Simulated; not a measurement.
Li2ZrN2: do energies and stresses tell the same story?

The calculation used DFT r2SCAN, scalar-relativistic, plane waves, PAW.

Plane waves to 500 eV, a k mesh through Γ of 9×9×6 on the computed 5-atom cell and Gaussian smearing (0.02 eV); no spin polarisation.

Relaxed cell: P-3m1, a = 3.279 Å, b = 3.279 Å, c = 5.428 Å, α = 90.00°, β = 90.00°, γ = 120.00°, 5 atoms in the primitive cell. Whether it is the stable form of this composition wasn't checked.

Energies at zero smearing and pressures from the stress tensor, at volumes with shape and atoms relaxed:
```json
{"V (Å³/atom)": "9.501", "E − E(first) (meV/atom)": "0.00", "P (GPa)": "10.02"}
{"V (Å³/atom)": "9.804", "E − E(first) (meV/atom)": "-13.66", "P (GPa)": "4.53"}
{"V (Å³/atom)": "10.107", "E − E(first) (meV/atom)": "-17.82", "P (GPa)": "0.00"}
{"V (Å³/atom)": "10.411", "E − E(first) (meV/atom)": "-14.15", "P (GPa)": "-3.73"}
{"V (Å³/atom)": "10.714", "E − E(first) (meV/atom)": "-4.26", "P (GPa)": "-6.59"}
```

**Question.** Check P = −dE/dV between neighbouring volumes, and get the bulk modulus from the pressures alone.

**Answer.** With 1 eV/Å³ = 160.2 GPa:
```
middle V (Å³/atom)  −ΔE/ΔV (GPa) mean P (GPa)
             9.653         7.217         7.279
             9.956         2.200         2.267
            10.259        -1.939        -1.865
            10.562        -5.227        -5.158
```

The two differ by 0.07 GPa at most. The mean of two end pressures misses the average over a step by about ΔV² P″/12, up to 0.09 GPa here; with that taken off 0.03 GPa remains, from the finite cutoff, the mesh or the relaxation's tolerance. Around V = 10.107 Å³/atom, the two neighbours give B = −V ΔP/ΔV = 10.107 × 8.26 / 0.606 = 137.7 GPa, against B0 = 136.2 GPa from the Birch–Murnaghan fit of the energies.

Cost: 6 runs of about 2.3 core-minutes in all, on AMD EPYC 9R14 (Zen 4) (shared hosts).